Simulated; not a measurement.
# ScCuO2: settings compared

The command:

```bash
dft run input.yaml --threads 1 --pin off --max-ram 2560MiB --backend cpu --events-out ev --progress --plain --runs-dir out
```

Input:

```yaml
crystal:
  lattice:
    - [3.21779074, 0.0, 0.0]
    - [-1.6089454, 2.78677767, 0.0]
    - [0.0, 0.0, 11.41364243]
  atoms:
    - { symbol: Cu, position: [0.3333, 0.6667, 0.25] }
    - { symbol: Cu, position: [0.6666, 0.3333, 0.75] }
    - { symbol: Sc, position: [0.0, 0.0, 0.0] }
    - { symbol: Sc, position: [0.0, 0.0, 0.5] }
    - { symbol: O, position: [0.3333, 0.6667, 0.08943] }
    - { symbol: O, position: [0.6666, 0.3333, 0.58943] }
    - { symbol: O, position: [0.3333, 0.6667, 0.41057] }
    - { symbol: O, position: [0.6667, 0.3334, 0.91057] }
kpoints:
  mp_grid: { grid: [6, 6, 2], shift: [0, 0, 0] }
magnetization:
  spin_polarized: true
scf:
  occupations: { method: fermi_dirac, width: 0.0304 }
hamiltonian:
  pseudopotentials: { kind: paw }
  xc: r2scan
  hubbard:
    projectors: all-electron-ortho-atomic
    sites: [{ species: Cu, l: d, u_eff: 2.18 }]
basis:
  ecutwfc: 500
output:
  forces: true
  stress: true
  eigenvalues: true
relax:
  max_steps: 40
  cell: {}
```

Origin of the cell: a database entry, scaled a little.

Output of this run (shortened):

```
Cu: projections on atomic orbitals take those of the free atom [Ne] 3s2 3p6 3d10 4s1, of charge +0.00 (hamiltonian.pseudopotentials.projection_atoms); the dataset's partial waves leave at mos […]
Sc: projections on atomic orbitals take those of the free atom [Ne] 3s2 3p6 3d1 4s2, of charge +0.00 (hamiltonian.pseudopotentials.projection_atoms); the dataset's partial waves leave at most […]
O: projections on atomic orbitals take those of the free atom [He] 2s2 2p4, of charge +0.00 (hamiltonian.pseudopotentials.projection_atoms); the dataset's partial waves leave at most 1.9e-8 o […]
band count auto-derived: 52 (N_el = 84.0; filled up to band 42; 51 by the electrons, moments and atoms)
Pseudopotentials: kind: paw
Pseudopotential: Cu, paw, valence charge 19, recommended cutoff 500 eV (meta_gga), Cu.paw
Pseudopotential: Sc, paw, valence charge 11, recommended cutoff 500 eV (meta_gga), Sc.paw
Pseudopotential: O, paw, valence charge 6, recommended cutoff 500 eV (meta_gga), O.paw
Functional definition: r2SCAN
  exchange = r2scan_x(k0 = k0, k1 = k1, a1 = a1)
  correlation = r2scan_c
[… 15 lines left out …]
Initial density: superposition of atomic densities (chi_scale 0.1, normalization cell, long waves kept (reshape's long-wave potential 0.15 eV rms))
Functional: x = r2scan, c = r2scan; τ floored in thin density (d = 2e-4 eV/Å³)
SCF iter   1: F=—  HF=-19827.260153 eV  Δρ=3.26e-2  dr2=3.06e0  dr2_τ=8.07e-2  dr2_m=0.00e0  M=0.000 μB ∫|m|=0.000 μB
SCF iter   2: F=—  HF=-19827.086572 eV  Δρ=1.86e-2  dr2=8.58e-1  dr2_τ=1.58e-2  dr2_m=2.33e-3  M=0.099 μB ∫|m|=0.099 μB  defer=77
SCF iter   3: F=—  HF=-19827.234608 eV  Δρ=1.82e-2  dr2=8.39e-1  dr2_τ=1.58e-2  dr2_m=1.83e-3  M=0.000 μB ∫|m|=0.010 μB  defer=154
SCF iter   4: F=—  HF=-19827.470593 eV  Δρ=1.36e-2  dr2=4.97e-1  dr2_τ=6.99e-3  dr2_m=0.00e0  M=0.000 μB ∫|m|=0.000 μB  defer=8
SCF iter   5: F=—  HF=-19827.577115 eV  Δρ=1.06e-2  dr2=2.88e-1  dr2_τ=4.32e-3  dr2_m=0.00e0  M=0.000 μB ∫|m|=0.000 μB  defer=34
[… 4 lines left out …]
SCF iter  10: F=—  HF=-19827.739147 eV  Δρ=8.43e-5  dr2=2.92e-5  dr2_τ=8.74e-7  dr2_m=0.00e0  M=0.000 μB ∫|m|=0.000 μB  defer=78
SCF iter  11: F=—  HF=-19827.739149 eV  Δρ=3.87e-5  dr2=3.58e-6  dr2_τ=2.06e-8  dr2_m=0.00e0  M=0.000 μB ∫|m|=0.000 μB  defer=78
SCF iter  12: F=—  HF=-19827.739150 eV  Δρ=6.92e-6  dr2=1.73e-7  dr2_τ=2.06e-9  dr2_m=0.00e0  M=0.000 μB ∫|m|=0.000 μB  defer=78
SCF iter  13: F=—  HF=-19827.739150 eV  Δρ=1.39e-5  dr2=4.59e-7  dr2_τ=8.32e-10  dr2_m=0.00e0  M=0.000 μB ∫|m|=0.000 μB
SCF iter  14: F=-19827.739150 eV  HF=-19827.739150 eV  Δρ=1.92e-6  dr2=9.77e-9  dr2_τ=5.50e-11  dr2_m=0.00e0  M=0.000 μB ∫|m|=0.000 μB
relax step   1: F+E_penalty+E_count = -19827.739150 eV  Δ(F+E_penalty+E_count) = +0.000e0 eV  max|allowed force component| = 7.481e-2 eV/Å  Δτ_max = 0.0000 Å  P = -0.657 GPa  Ω = 102.349 Å³ […]
relax step   2: F+E_penalty+E_count = -19827.740636 eV  Δ(F+E_penalty+E_count) = -1.486e-3 eV  max|allowed force component| = 9.420e-3 eV/Å  Δτ_max = 0.0020 Å  P = -0.079 GPa  Ω = 101.972 Å³ […]
relax step   3: F+E_penalty+E_count = -19827.740721 eV  Δ(F+E_penalty+E_count) = -8.515e-5 eV  max|allowed force component| = 4.534e-3 eV/Å  Δτ_max = 0.0002 Å  P = +0.018 GPa  Ω = 101.892 Å³ […]
relax step   4: F+E_penalty+E_count = -19827.740415 eV  Δ(F+E_penalty+E_count) = +3.056e-4 eV  max|allowed force component| = 4.553e-3 eV/Å  Δτ_max = 0.0000 Å  P = +0.018 GPa  Ω = 101.892 Å³  stress off target by 3.73e-2 GPa […]
SCF 5 converged in 6 iterations: F = -19827.740415 eV  dr2 = 3.60e-11
basis re-selected at this cell: Δ(F+E_penalty+E_count) = +3.056e-4 eV, ΔP = +0.000 GPa vs the last step (what re-selecting the basis moved, of the pressure what is left beyond the Pulay corre […]
SCF converged after 6 iterations
Magnetization: 0.0000 μB (42.0000 up, 42.0000 down)
Absolute magnetization: 0.0000 μB (∫|ρ↑−ρ↓|)
Spin contamination: 0.0000 ħ² per cell (⟨S²⟩ above its minimum at these occupations)
Per-site moments (μB) at R_I (Å): [(0.0, 0.756025), (0.0, 0.756025), (0.0, 0.872626), (0.0, 0.872626), (0.0, 0.756025), (0.0, 0.756025), (0.0, 0.756025), (0.0, 0.756025)]
Free energy (F): -19827.740415 eV
Harris-Foulkes:  -19827.740415 eV  (|F-HF|=3.64e-11)
Internal energy: -19827.740415 eV  (E = F + TS)
E sigma→0 (E₀):  -19827.740415 eV
Fermi energy:    10.482739 eV
--- Per-component energies (eV) ---
  E_band       = -1359.198386
  E_kinetic    = 1833.480003
  E_local      = -13224.586818  (includes V_loc(G=0)·N_el)
  E_nonlocal   = 1151.191891
  E_hartree    = 5593.233043
  E_xc         = -663.371074
  E_vxc        = -957.184179  (∫ρ·V_xc dr)
  E_hubbard    = 0.582663  (on-site DFT+U / exact-exchange correction)
  E_vhub       = -19.970915  (the Hubbard potential's part of the band-sum identity)
  E_paw        = -5934.696371  (= ΣΔE_a)
  E_vpaw       = -1392.023095  (= ΣTr[D̂ρ^β])
  E_aug_tail   = 0.004294  (compensation charges beyond the density's cutoff)
  E_vtau       = 63.424709  (kinetic-family band-sum trace: ∫τ·v_τ [+ j·A + Jᵃ·Aᵃ] dr)
  E_ewald      = -8582.371084
  E_core_change = -1.206963  (= ΣΔE_core)
  E_smearing   = -0.000000  (= −TS)
  Σ components = -19827.740415   (vs F -19827.740415, Δ=0.00e0)
--- Forces (eV/Å), atoms counted from 1 ---
  atom   1  Cu    -0.000006     0.000019    -0.000000
  atom   2  Cu     0.000045     0.000084     0.000000
  atom   3  Sc    -0.000333     0.000586     0.000001
  atom   4  Sc    -0.000670     0.000003    -0.000001
  atom   5  O      0.000303    -0.000271    -0.004550
  atom   6  O      0.000299     0.000134    -0.004553
  atom   7  O      0.000364    -0.000164     0.004550
  atom   8  O     -0.000004    -0.000390     0.004552
  max |Σ_I F_I| component: 6.76e-7 eV/Å
--- Stress (GPa, compression-positive) ---
        0.008730       0.000223       0.000179
        0.000223       0.007504       0.000310
        0.000179       0.000310       0.037345
  P = ⅓ Tr σ = 0.0179 GPa (0.179 kbar)
Occupation matrices written to <dir>
--- Relaxed structure (3 steps of the walk, 3 accepted, 1 SCFs on fresh bases) ---
  F+E_penalty+E_count = -19827.740415 eV   max|allowed force component| = 4.553e-3 eV/Å   (the final SCF, on the basis selected at the relaxed cell)
  cell:  # Å, volume = 101.8920 Å³
    - [3.212171, 2.051e-5, 1.608e-5]
    - [-1.606117, 2.781830, 1.609e-5]
    - [5.703e-5, 9.886e-5, 11.402744]
  atoms:
    - { symbol: Cu, position: [0.333304, 0.666683, 0.250000] }
    - { symbol: Cu, position: [0.666631, 0.333339, 0.750000] }
    - { symbol: Sc, position: [-1.430e-5, 2.807e-6, -1.648e-8] }
    - { symbol: Sc, position: [-1.244e-5, 4.674e-6, 0.500000] }
    - { symbol: O, position: [0.333306, 0.666689, 0.089268] }
    - { symbol: O, position: [0.666619, 0.333326, 0.589268] }
    - { symbol: O, position: [0.333301, 0.666683, 0.410732] }
    - { symbol: O, position: [0.666666, 0.333373, 0.910732] }
```

The same input was run again with these changes:

1. `scf.lower_state_search` default → light; `scf.occupations.method` fermi_dirac → gaussian; `scf.occupations.width` 0.0304 → 0.1; `magnetization` { spin_polarized: true } → { spin_polarized: true } (starts: small); typed moments: Cu1 0.2, Cu2 0.2, Sc3 0.2, Sc4 0.2, O5 0.2, O6 0.2, O7 0.2, O8 0.2
2. `scf.occupations.method` fermi_dirac → methfessel_paxton; `scf.occupations.width` 0.0304 → 0.15
3. `scf.mixing.algorithm` default → anderson; `scf.mixing.beta` default → 0.5
4. `scf.occupations` { method: fermi_dirac, width: 0.0304 } → default; `scf.max_iter` default → 80

```tsv
run	end	SCF iterations	volume (Å³/atom)	max force component (eV/Å)	gap on mesh (eV)	moment (μB)	ΔE(σ→0) (meV/atom)
base	converged	34	12.74	0.005	2.93	0.00	0
1	converged	60	12.74	0.005	2.93	0.00	0.00
2	converged	34	12.74	0.005	2.93	0.00	0.00
3	converged	37	12.74	0.005	2.93	0.00	0.00
4	input refused	0	–	–	–	–	–
```

Energies are compared only where functional, datasets, charge and starting cell are the same.

Caveats of the base run: spin is on but no moment was typed.

Run 1: a starting moment was lost; the end state was compared with a single point and may differ.

The base run ran for 5.9 min on 1 thread of Intel(R) Xeon(R) Platinum 8259CL CPU @ 2.50GHz (Skylake/Cascade Lake), with other jobs on the host, peak memory 1.1 GiB, from the program's own first density.
